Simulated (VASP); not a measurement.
# HfB (Fm-3m) in VASP: further runs

Runs on HfB. Level: PBE. Tasks: single point.

All numbers are computed with VASP 6.6.1; they aren't measurements. Logs are shortened: lines on timing, memory, paths and dates and some standing lists are left out, and cuts for length are marked.

## (1) Starting point

Symmetry: Fm-3m, No. 225, cubic system. Conventional cell: a = 4.620 Å, b = 4.620 Å, c = 4.620 Å, α = 90.00°, β = 90.00°, γ = 90.00°. Around Hf (site symmetry m-3m) lie 6 B at 2.31 Å. B (site symmetry m-3m) has 6 Hf at 2.31 Å as nearest neighbours.

## (2) Single point, PBE

The input, INCAR:

```
SYSTEM = HfB
  PREC = Accurate
  ENCUT = 460
  EDIFF = 1E-7
  ISMEAR = 0
  SIGMA = 0.2
  LREAL = Auto
  LASPH = .TRUE.
  NELM = 100
  ALGO = Normal
  ISIF = 2
  LWAVE = .FALSE.
  LCHARG = .FALSE.
  GGA = PE
  ADDGRID = .FALSE.
```

The input, KPOINTS:

```
Automatic mesh
0
G
  11 11 11
  0 0 0
```

The input, POSCAR:

```
HfB
1.0
    0.0000000000      2.3100000000      2.3100000000
    2.3100000000      0.0000000000      2.3100000000
    2.3100000000      2.3100000000      0.0000000000
Hf B
1 1
Direct
    0.5151560000      0.4972490000      0.5170180000
   -0.0078840000     -0.0130770000      0.0248910000
```

Potentials or basis: VASP PAW PBE potentials, release 64 (Hf_pv, B_s).

Command:

```sh
$ cat potpaw_PBE.64/Hf_pv/POTCAR potpaw_PBE.64/B_s/POTCAR > POTCAR
$ mpirun -np 1 vasp_std > vasp.out
```

OUTCAR:

```text
SYSTEM = HfB
   PREC = Accurate
   ENCUT = 460
   EDIFF = 1E-7
   ISMEAR = 0
   LREAL = Auto
   LASPH = .TRUE.
   NELM = 100
   ISIF = 2
   GGA = PE

 Found    666 irreducible k-points:

 Following reciprocal coordinates:
            Coordinates               Weight
  0.000000  0.000000  0.000000      1.000000
  0.090909  0.000000  0.000000      2.000000
  0.000000  0.090909  0.000000      2.000000
  0.000000  0.000000  0.090909      2.000000
  0.090909  0.090909  0.090909      2.000000
  0.181818  0.000000  0.000000      2.000000
   k-points           NKPTS =    666   k-points in BZ     NKDIM =    666   number of bands    NBANDS=     10
   number of dos      NEDOS =    301   number of ions     NIONS =      2
   total plane-waves  NPLWV =  13824
   dimension x,y,z NGX =    24 NGY =   24 NGZ =   24
   dimension x,y,z NGXF=    48 NGYF=   48 NGZF=   48
   ions per type =               1   1
   NGX,Y,Z   is equivalent  to a cutoff of  12.21, 12.21, 12.21 a.u.
   NGXF,Y,Z  is equivalent  to a cutoff of  24.43, 24.43, 24.43 a.u.
 SYSTEM =  HfB
   PREC   = accura    normal or accurate (medium, high low for compatibility)
   ISTART =      0    job   : 0-new  1-cont  2-samecut
   ICHARG =      2    charge: 1-file 2-atom 10-const
   ISPIN  =      1    spin polarized calculation?
   LNONCOLLINEAR =      F non collinear calculations
   LSORBIT =      F    spin-orbit coupling
   LASPH  =      T    aspherical Exc in radial PAW
   ENCUT  =  460.0 eV  33.81 Ry    5.81 a.u.   5.71  5.71  5.71*2*pi/ulx,y,z
   NELM   =    100;   NELMIN=  2; NELMDL= -5     # of ELM steps
   EDIFF  = 0.1E-06   stopping-criterion for ELM
   LREAL  =      T    real-space projection
   EDIFFG = 0.1E-05   stopping-criterion for IOM
   NSW    =      0    number of steps for IOM
   IBRION =     -1    ionic relax: 0-MD 1-quasi-New 2-CG
   NFREE  =      0    steps in history (QN), initial steepest desc. (CG)
   ISIF   =      2    stress and relaxation
   ISYM   =      2    0-nonsym 1-usesym 2-fastsym
   POTIM  = 0.5000    time-step for ionic-motion
   TEBEG  =    0.0;   TEEND  =   0.0 temperature during run
   PSTRESS=    0.0 pullay stress
   NELECT =      13.0000    total number of electrons
   NUPDOWN=      -1.0000    fix difference up-down
   EMIN   =  10.00;   EMAX   =-10.00  energy-range for DOS
   EFERMI =   0.00;   METHOD = LEGACY
   ISMEAR =     0;   SIGMA  =   0.20  broadening in eV -4-tet -1-fermi 0-gaus
   EFERMI_NEDOS =   21; number of points for ismear=-14 and -15
   IALGO  =     38    algorithm
   IMIX   =      4    mixing-type and parameters
     AMIX     =   0.40;   BMIX     =  1.00
     AMIX_MAG =   1.60;   BMIX_MAG =  1.00
  volume/ion in A,a.u.               =      12.33        83.18
  Fermi-wavevector in a.u.,A,eV,Ry     =   1.322617  2.499383 23.800871  1.749315
  Thomas-Fermi vector in A             =   2.452285
   LORBIT       =      0    0 simple, 1 ext, 2 COOP (PROOUT), +10 PAW based schemes
   GGA     = PE    functional components
   LHFCALC =     F    Hartree Fock is set to
   AEXX    =    0.0000 exact exchange contribution
   IVDW    =     0    specifies the selected vdW correction
   LEPSILON=     F    determine dielectric tensor
   LRPA    =     F    only Hartree local field effects (RPA)
 non-spin polarized calculation
 Gauss-broadening in eV      SIGMA  =   0.20
  energy-cutoff  :      460.00
  volume of cell :       24.65
 maximum number of plane-waves:       564
   NGX = 11   NGY = 11   NGZ = 11

 number of electron      13.0000000 magnetization

 Free energy of the ion-electron system (eV)
  ---------------------------------------------------
  ext. energy  EPLUGINS =         0.00000000
  ---------------------------------------------------
  free energy    TOTEN  =       -17.11693569 eV

  energy without entropy =      -17.09469284  energy(sigma->0) =      -17.10581427

 E-fermi :   5.7660     XC(G=0): -12.2652

 val. band max:        5.7569793457   @ k =   0.0909  -0.2727  -0.0909
 cond. band min:       5.7726117793   @ k =   0.0000   0.0909   0.1818
 fundamental gap:      0.0156324335
 Fermi energy:         5.7660000153

 k-point     1 :       0.0000    0.0000    0.0000
  band No.  band energies     occupation
      1     -22.5764      2.00000
      2     -22.5701      2.00000
      3     -22.5686      2.00000
      4      -3.8406      2.00000
      5       7.7810      0.00000
      6       7.7940      0.00000
      7       7.9320      0.00000
      8       9.1562      0.00000
      9       9.6587      0.00000
     10       9.8547      0.00000

 k-point     2 :       0.0909    0.0000    0.0000
  band No.  band energies     occupation
      1     -22.6337      2.00000
      2     -22.5805      2.00000
      3     -22.5755      2.00000
      4      -3.6015      2.00000
      5       7.0260      0.00000
      6       7.5487      0.00000
      7       7.6586      0.00000
      8       8.6027      0.00000
      9       8.7726      0.00000
     10      10.1189      0.00000

 k-point     3 :       0.0000    0.0909    0.0000
  band No.  band energies     occupation
      1     -22.6345      2.00000
      2     -22.5797      2.00000
      3     -22.5756      2.00000
      4      -3.6012      2.00000
      5       7.0082      0.00000
      6       7.5567      0.00000
      7       7.6948      0.00000
      8       8.6432      0.00000
      9       8.7492      0.00000
     10      10.0273      0.00000

 k-point     4 :       0.0000    0.0000    0.0909
  band No.  band energies     occupation
      1     -22.6345      2.00000
      2     -22.5796      2.00000
      3     -22.5757      2.00000
      4      -3.6012      2.00000
      5       7.0066      0.00000
      6       7.5561      0.00000
      7       7.6996      0.00000
      8       8.6568      0.00000
      9       8.7372      0.00000
     10      10.0185      0.00000

 k-point     5 :       0.0909    0.0909    0.0909
  band No.  band energies     occupation
      1     -22.6335      2.00000
      2     -22.5806      2.00000
      3     -22.5756      2.00000
      4      -3.6016      2.00000
      5       7.0320      0.00000
      6       7.5417      0.00000
      7       7.6517      0.00000
      8       8.6048      0.00000
      9       8.7652      0.00000
     10      10.1473      0.00000

 k-point     6 :       0.1818    0.0000    0.0000
  band No.  band energies     occupation
      1     -22.7964      2.00000
      2     -22.5975      2.00000
      3     -22.5923      2.00000
      4      -2.9253      2.00000
      5       5.7072      1.32243
      6       6.4660      0.00000
      7       6.5152      0.00000
      8       9.0569      0.00000
      9       9.0997      0.00000
     10      10.5698      0.00000

 [... further k-points ...]

------------------------ aborting loop because EDIFF is reached ----------------------------------------

  FORCE on cell =-STRESS in cart. coord.  units (eV):
  Direction    XX          YY          ZZ          XY          YZ          ZX
  --------------------------------------------------------------------------------------
  -------------------------------------------------------------------------------------
  Total        4.6751651      4.7380153      4.9862875     -0.0043783     -0.0581255     -0.0092212
  in kB      303.8376562    307.9222715    324.0574128     -0.2845420     -3.7775596     -0.5992840
  external PRESSURE =     311.9391135 kB  Pullay stress =       0.0000000 kB

 VOLUME and BASIS-vectors are now :
 -----------------------------------------------------------------------------
  energy-cutoff  :      460.00
  volume of cell :       24.65
      direct lattice vectors                 reciprocal lattice vectors
     0.000000000  2.310000000  2.310000000    -0.216450216  0.216450216  0.216450216
     2.310000000  0.000000000  2.310000000     0.216450216 -0.216450216  0.216450216
     2.310000000  2.310000000  0.000000000     0.216450216  0.216450216 -0.216450216

 POSITION                                       TOTAL-FORCE (eV/Angst)
 -----------------------------------------------------------------------------------
      2.34296      2.38432      2.33866        -0.063694     -0.395761     -0.889431
      2.33729      2.34929      4.57158         0.063694      0.395761      0.889431
 -----------------------------------------------------------------------------------
    total drift:                                0.000653     -0.000034      0.000351

  FREE ENERGIE OF THE ION-ELECTRON SYSTEM (eV)
  ---------------------------------------------------
  free  energy   TOTEN  =       -17.1169356942 eV

  energy  without entropy=      -17.0946928426  energy(sigma->0) =      -17.10581427
```

It took 1.8 min on 1 thread of Intel Xeon 6975P-C (Granite Rapids), shared host; peak memory 0.22 GiB.

The run converged, but some of its settings lie outside the range that counts as converged, so its numbers aren't taken as properties of the crystal.

What came out:

* Free energy: -17.1169 eV
* Pressure: 31.2 GPa
* Largest force: 0.976 eV/Å
* Band gap on the k mesh: none (metal or under the smearing width)

## (3) Single point, PBE

Changes to INCAR since step 2:

```diff
@@ -3,6 +3,6 @@
   ENCUT = 460
-  EDIFF = 1E-7
+  EDIFF = 0.01
   ISMEAR = 0
   SIGMA = 0.2
-  LREAL = Auto
+  LREAL = .FALSE.
   LASPH = .TRUE.
```

KPOINTS is that of step 2.

The input, POSCAR:

```
HfB
1.0
    0.0000000000      2.3100000000      2.3100000000
    2.3100000000      0.0000000000      2.3100000000
    2.3100000000      2.3100000000      0.0000000000
Hf B
1 1
Direct
    0.5000000000      0.5000000000      0.5000000000
    0.0000000000      0.0000000000      0.0000000000
```

Potentials or basis: VASP PAW PBE potentials, release 64 (Hf_pv, B_s).

Command:

```sh
$ cat potpaw_PBE.64/Hf_pv/POTCAR potpaw_PBE.64/B_s/POTCAR > POTCAR
$ mpirun -np 1 vasp_std > vasp.out
```

Run time: 3.5 s. Hardware: 1 thread of Intel Xeon 6975P-C (Granite Rapids), shared host; peak memory 0.14 GiB.

These settings aren't checked as converged: the numbers below hold their error.

Results:

```yaml
Free_energy: -17.1575 eV
Pressure: 31.2 GPa
Band_gap_on_the_k_mesh: none (metal or under the smearing width)
```

Caveat: the pressure on the cell as given is tens of GPa.

## (4) Single point, PBE

INCAR is that of step 3.

KPOINTS is that of step 3.

The input, POSCAR:

```
HfB
1.0
    0.0000000000      2.3100000000      2.3100000000
    2.3100000000      0.0000000000      2.3100000000
    2.3100000000      2.3100000000      0.0000000000
Hf B
1 1
Direct
    0.5151560000      0.4972490000      0.5170180000
   -0.0078840000     -0.0130770000      0.0248910000
```

Command:

```sh
$ cat potpaw_PBE.64/Hf_pv/POTCAR potpaw_PBE.64/B_s/POTCAR > POTCAR
$ mpirun -np 1 vasp_std > vasp.out
```

It took 28 s on 1 thread of Intel Xeon 6975P-C (Granite Rapids), shared host; peak memory 0.28 GiB.

The run converged, but some of its settings lie outside the range that counts as converged, so its numbers aren't taken as properties of the crystal.

What came out:

```
Free energy            : -17.1164 eV
Pressure               : 31.7 GPa
Largest force          : 0.977 eV/Å
Band gap on the k mesh : none (metal or under the smearing width)
```

## (5) Single point, PBE

Changes to INCAR since step 4:

```diff
@@ -3,3 +3,3 @@
   ENCUT = 460
-  EDIFF = 0.01
+  EDIFF = 0.001
   ISMEAR = 0
```

KPOINTS is that of step 4.

The input, POSCAR:

```
HfB
1.0
    0.0000000000      2.3100000000      2.3100000000
    2.3100000000      0.0000000000      2.3100000000
    2.3100000000      2.3100000000      0.0000000000
Hf B
1 1
Direct
    0.5000000000      0.5000000000      0.5000000000
    0.0000000000      0.0000000000      0.0000000000
```

Potentials or basis: VASP PAW PBE potentials, release 64 (Hf_pv, B_s).

Command:

```sh
$ cat potpaw_PBE.64/Hf_pv/POTCAR potpaw_PBE.64/B_s/POTCAR > POTCAR
$ mpirun -np 1 vasp_std > vasp.out
```

OUTCAR:

```text
SYSTEM = HfB
   PREC = Accurate
   ENCUT = 460
   EDIFF = 0.001
   ISMEAR = 0
   LREAL = .FALSE.
   LASPH = .TRUE.
   NELM = 100
   ISIF = 2
   GGA = PE

 Found     56 irreducible k-points:

 Following reciprocal coordinates:
            Coordinates               Weight
  0.000000  0.000000  0.000000      1.000000
  0.090909  0.000000  0.000000      8.000000
  0.181818  0.000000  0.000000      8.000000
  0.272727  0.000000  0.000000      8.000000
  0.363636  0.000000  0.000000      8.000000
[... 156 lines left out ...]

  FORCE on cell =-STRESS in cart. coord.  units (eV):
  Direction    XX          YY          ZZ          XY          YZ          ZX
  --------------------------------------------------------------------------------------
  -------------------------------------------------------------------------------------
  Total        4.7733779      4.7733779      4.7733779     -0.0000000     -0.0000000      0.0000000
  in kB      310.2204778    310.2204778    310.2204778     -0.0000000     -0.0000000      0.0000000
  external PRESSURE =     310.2204778 kB  Pullay stress =       0.0000000 kB

 VOLUME and BASIS-vectors are now :
 -----------------------------------------------------------------------------
  energy-cutoff  :      460.00
  volume of cell :       24.65
      direct lattice vectors                 reciprocal lattice vectors
     0.000000000  2.310000000  2.310000000    -0.216450216  0.216450216  0.216450216
     2.310000000  0.000000000  2.310000000     0.216450216 -0.216450216  0.216450216
     2.310000000  2.310000000  0.000000000     0.216450216  0.216450216 -0.216450216

 POSITION                                       TOTAL-FORCE (eV/Angst)
 -----------------------------------------------------------------------------------
      2.31000      2.31000      2.31000         0.000000      0.000000     -0.000000
      0.00000      0.00000      0.00000         0.000000      0.000000      0.000000
 -----------------------------------------------------------------------------------
    total drift:                                0.000000     -0.000000      0.000000

  FREE ENERGIE OF THE ION-ELECTRON SYSTEM (eV)
  ---------------------------------------------------
  free  energy   TOTEN  =       -17.1575458185 eV

  energy  without entropy=      -17.1349856497  energy(sigma->0) =      -17.14626573
```

OSZICAR:

```text
N       E                     dE             d eps       ncg     rms          rms(c)
DAV:   1     0.809235491791E+01    0.80924E+01   -0.69350E+03  1580   0.117E+03
DAV:   2    -0.180854134558E+02   -0.26178E+02   -0.25002E+02  1790   0.301E+02
DAV:   3    -0.188258892203E+02   -0.74048E+00   -0.71815E+00  1784   0.337E+01
DAV:   4    -0.188351165536E+02   -0.92273E-02   -0.91898E-02  1728   0.224E+00
DAV:   5    -0.188351819578E+02   -0.65404E-04   -0.65317E-04  1638   0.175E-01    0.664E+01
DAV:   6    -0.172283014509E+02    0.16069E+01   -0.53918E+00  1890   0.356E+01    0.424E+01
DAV:   7    -0.171859459706E+02    0.42355E-01   -0.92526E-01  1962   0.108E+01    0.944E+00
DAV:   8    -0.171575366169E+02    0.28409E-01   -0.13370E-01  1894   0.524E+00    0.708E-01
DAV:   9    -0.171575458185E+02   -0.92017E-05   -0.16770E-03   996   0.432E-01
   1 F= -.17157546E+02 E0= -.17146266E+02  d E =-.225602E-01
```

Wall time 3.5 s (1 thread of Intel Xeon 6975P-C (Granite Rapids), shared host); peak memory 0.14 GiB.

The run converged, but some of its settings lie outside the range that counts as converged, so its numbers aren't taken as properties of the crystal.

What came out:

```
Free energy            : -17.1575 eV
Pressure               : 31.0 GPa
Band gap on the k mesh : none (metal or under the smearing width)
```

Caveat: the pressure on the cell as given is tens of GPa.

## (6) Single point, PBE

INCAR is that of step 5.

KPOINTS is that of step 5.

The input, POSCAR:

```
HfB
1.0
    0.0000000000      2.3100000000      2.3100000000
    2.3100000000      0.0000000000      2.3100000000
    2.3100000000      2.3100000000      0.0000000000
Hf B
1 1
Direct
    0.5151560000      0.4972490000      0.5170180000
   -0.0078840000     -0.0130770000      0.0248910000
```

Potentials or basis: VASP PAW PBE potentials, release 64 (Hf_pv, B_s).

Command:

```sh
$ cat potpaw_PBE.64/Hf_pv/POTCAR potpaw_PBE.64/B_s/POTCAR > POTCAR
$ mpirun -np 1 vasp_std > vasp.out
```

Run time: 29 s. Hardware: 1 thread of Intel Xeon 6975P-C (Granite Rapids), shared host; peak memory 0.28 GiB.

These settings aren't checked as converged: the numbers below hold their error.

Results:

```yaml
Free_energy: -17.1164 eV
Pressure: 31.5 GPa
Largest_force: 0.977 eV/Å
Band_gap_on_the_k_mesh: none (metal or under the smearing width)
```
